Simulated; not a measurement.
A sound run on EuZn (Pm-3m), U = 6 eV on Eu f (DFT, LDA+U, PAW with the program's default frozen-core files, scalar-relativistic):

```yaml
crystal:
  lattice:
    - [3.808, 0.0, 0.0]
    - [0.0, 3.808, 0.0]
    - [0.0, 0.0, 3.808]
  atoms:
    - { symbol: Eu, position: [0.0, 0.0, 0.0], spin: 7.0 }
    - { symbol: Zn, position: [0.5, 0.5, 0.5] }
magnetization:
  spin_polarized: true
kpoints:
  mp_grid: { grid: [9, 9, 9] }
scf:
  occupations: { method: fermi_dirac, width: 0.08 }
hamiltonian:
  xc: lda
  pseudopotentials: { kind: paw }
  hubbard: { sites: [{ species: Eu, l: f, u_eff: 6 }] }
output:
  forces: true
  stress: true
  eigenvalues: true
  hubbard: { sites: [{ species: Eu, l: f }] }
  populations: true
  dos: { projected: true, de: 0.1, e_range: [-10, 8] }
  write_density: true
  write_potential: true
  elf: true
  volumetric_format: npy
```

It converged in 13 iterations. Site moments (μB): Eu1 6.95, Zn2 0.04. Cell moment 7.21 μB. Pressure -3.96 GPa.

The input is then changed, output keys apart:

```diff
-  xc: lda
+  xc: rpbe
+accuracy: high
```

How does the run end?

Self-consistency was reached. Free energy -12102.1042 eV against -11812.0352 eV (not comparable, since the functional, the files or the filling changed), cell moment 7.24 μB, pressure 1.98 GPa.
```
Eu: projections on atomic orbitals take those of the free atom [Kr 4d10] 4f7 5s2 5p6 5d0 6s2, of charge +0.00 (hamiltonian.pseudopotentials.projection_atoms); the dataset's partial waves leave at most 1.0e-3 of an orbital's norm unspanned inside its sphere
Zn: projections on atomic orbitals take those of the free atom [Ar] 3d10 4s2, of charge +0.00 (hamiltonian.pseudopotentials.projection_atoms); the dataset's partial waves leave at most 6.8e-7 of an orbital's norm unspanned inside its sphere
Engine: dft
Pseudopotentials: kind: paw
Pseudopotential: Eu, paw, valence charge 17, recommended cutoff 420 eV (normal), Eu.paw
Pseudopotential: Zn, paw, valence charge 12, recommended cutoff 420 eV (normal), Zn.paw
Functional definition: RPBE
  parameter kappa = 0.804
  parameter beta = 0.06672455060314922
  exchange = rpbe_x(kappa = kappa, mu = beta*pi^2/3)
  correlation = pbe_c(beta = beta)
Crystal: 2 atoms, lattice volume = 55.219 Å³
Basis set: ecut = 420 eV, 1045 PW (Γ), exchange–correlation on 60×60×60 points (8 copies of the dense FFT grid, shifted against one another)
Bands: 25, of which v1, the nominal top of the filled ones, is band 15 counted from 1 (14 counted from 0)
Symmetry: 48 space group operations
Space group: Pm-3m (ITA 221), of the structure as read, at distance tolerance 3.8e-5 Å
Magnetic group: BNS 221.92 (UNI 1594), of the structure as read, at distance tolerance 3.8e-5 Å
k-points: 35 of 729
[...]
  max |Σ_I F_I| component: 4.13e-29 eV/Å
--- Stress (GPa, compression-positive) ---
        1.981141      -0.000000      -0.000000
       -0.000000       1.981141       0.000000
       -0.000000       0.000000       1.981141
  P = ⅓ Tr σ = 1.9811 GPa (19.811 kbar)
--- Band table (eV; the first three rows and the last of 70) ---
  k-point 0 ↑: bands = ["-30.9559", "-9.6747", "-9.6747", "-9.6747", "2.7823", "2.7823", "2.9037", "2.9037", "2.9037", "3.5002", "7.4429", "7.4429", "7.4429", "7.4605", "7.4605", "7.4605", "7.5646", "10.3444", "10.3444", "14.2939", "14.2939", "14.2939", "14.7636", "14.7636", "14.7636"]
  k-point 1 ↑: bands = ["-30.9542", "-9.7153", "-9.6711", "-9.6711", "2.7850", "2.7971", "2.9009", "2.9009", "2.9041", "3.6645", "7.4243", "7.4517", "7.4536", "7.4536", "7.4687", "7.4687", "7.5631", "10.2563", "10.4027", "13.4946", "13.4946", "13.7977", "14.7849", "15.6314", "15.6314"]
  k-point 2 ↑: bands = ["-30.9497", "-9.8164", "-9.6620", "-9.6620", "2.7917", "2.8334", "2.8941", "2.8941", "2.9053", "4.1370", "7.3815", "7.4298", "7.4679", "7.4679", "7.5027", "7.5027", "7.5594", "9.6746", "10.5588", "12.6432", "12.6432", "13.6592", "14.8400", "16.7252", "16.7252"]
  k-point 34 ↓: bands = ["-27.6975", "-7.5652", "-7.5632", "-7.5632", "2.8587", "2.8661", "2.8661", "2.9821", "2.9821", "7.9218", "8.9816", "8.9816", "9.9026", "15.2672", "15.4703", "15.4703", "18.1811", "18.1811", "18.2660", "18.2974", "18.2974", "18.3227", "18.3279", "18.3279", "18.4227"]
Occupation matrices written to <dir>
--- Löwdin populations: 2 sites ---
  site symbol       q [e]    m [muB]
     0     Eu     17.7397     7.2354
     1     Zn     11.0306    -0.0268
  spilling = 0.007921 (of n_electrons = 29.000000)
```

Of two timed runs behind this (inputs of 2 atoms), the shorter took 15 s of wall time and the longer 19 s, on one thread of Arm Neoverse V2. Launch command: `dft run input.yaml --threads 1 --pin off --max-ram 3072MiB --backend cpu --events-out ev --progress --plain --runs-dir out`. The hosts were shared, so the times are rough. The program was a development build.
